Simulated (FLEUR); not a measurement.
**CuO: equation of state with PBEsol**

CuO:

```
Cu O
1.0
     4.16094    0.00000    0.00000
     0.00000    4.16094    0.00000
     0.00000    0.00000    3.88764
Cu O
3 3
Direct
  0.50000 0.00000 0.50000
  0.00000 0.50000 0.50000
  0.00000 0.00000 0.00000
  0.00000 0.00000 0.50000
  0.50000 0.00000 0.00000
  0.00000 0.50000 0.00000
```

Measurements of this composition are mostly on another form, of space group No. 15.

| Quantity | Value |
| --- | --- |
| Program | FLEUR MaX-R8.1 (later development tree) |
| Task | equation of state |
| Functional | PBEsol |
| Potentials or basis | all-electron |
| Basis | FLAPW |
| Kmax | 5.24 1/bohr |
| k mesh | 7 × 7 × 7 |
| Occupations | fermi-dirac, width 0.05 eV |
| Spin | no spin polarisation |
| Gmax | 16.2 1/bohr |
| Muffin-tin radii | Cu 1.87, O 1.43 bohr |
| lmax | Cu 8, O 8 |
| lnonsphr | Cu 8, O 8 |
| Local orbitals a species | Cu 5, O 3 |

```
Equilibrium volume                        : 10.81 Å³/atom
Bulk modulus at fixed shape and positions : 163 GPa
Pressure derivative of the bulk modulus   : 4.6 (rough: it moves with the points fitted)
```

Energy against volume, from the lowest point:
```
volume (Å³/atom)  energy (meV/atom)
          10.545               3.37
          10.769               0.00
          11.218               7.29
          11.667              29.85
          11.891              45.91
```

Caveat: the cell was scaled at fixed shape and fractional positions, which overstates the stiffness of a crystal with free parameters, most of all of layers and chains; the run has no spin polarisation.
